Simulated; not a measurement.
# LiNbO₃ (R-3), random displacements

All numbers below come from DFT r2SCAN, scalar-relativistic, plane waves, PAW. Cutoff 500 eV, Γ-centred 6×6×6 k-points, Gaussian smearing of 0.05 eV. No spin polarisation. Energies are free energies at this smearing, counted from the undisturbed cell; pressure is positive in compression.

The undisturbed cell (relaxed at this level; this form isn't the usual structure):

```xyz
10
Lattice="2.6045 1.5037 4.7387 -2.6045 1.5037 4.7387 0.0000 -3.0074 4.7387" Properties=species:S:1:pos:R:3 pbc="T T T"
Li    0.0000    0.0000    5.0705
Li    0.0000    0.0000    9.1454
Nb    0.0000    0.0000    2.0439
Nb    0.0000    0.0000   12.1720
O    -1.0271    1.6338    8.2136
O    -0.9014   -1.7064    8.2136
O     1.9285    0.0726    8.2136
O     1.0271   -1.6338    6.0024
O     0.9014    1.7064    6.0024
O    -1.9285   -0.0726    6.0024
```

The atoms are displaced (Å, in the unstrained cell):

```tsv
atom	ux	uy	uz
Li1	-0.172	0.005	-0.096
Li2	-0.007	0.091	-0.040
Nb3	0.033	-0.212	0.140
Nb4	-0.076	-0.189	0.308
O5	0.352	0.062	-0.133
O6	0.152	0.262	-0.185
O7	0.086	-0.192	0.123
O8	-0.333	0.131	0.235
O9	0.077	0.084	-0.265
O10	-0.112	-0.042	-0.086
```

Strain (Voigt, engineering shear): (0.0334, 0.0002, 0.0099, 0.0260, 0.0015, 0.0010).

What are the energy change, the stress and the forces?

ΔE = 1403.3 meV/atom; stress (xx, yy, zz, yz, xz, xy; compression positive) (14.10, 70.51, 2.37, -16.65, -19.98, 38.82) GPa; gap on the mesh 2.01 eV.
| atom | Fx (eV/Å) | Fy | Fz |
| --- | --- | --- | --- |
| Li1 | -0.16 | 0.09 | 1.28 |
| Li2 | 0.49 | -1.33 | 0.84 |
| Nb3 | -4.27 | 4.12 | -5.59 |
| Nb4 | 30.24 | 44.27 | -19.80 |
| O5 | -26.42 | -47.50 | 15.31 |
| O6 | -1.68 | -2.56 | 2.22 |
| O7 | -1.84 | 6.25 | 1.81 |
| O8 | 2.41 | -2.65 | 0.40 |
| O9 | 1.25 | -2.08 | 3.36 |
| O10 | 0.00 | 1.40 | 0.17 |

Cost: 1 run of about 1.4 core-minutes, on AMD EPYC 7R43 (Zen 3) (shared hosts).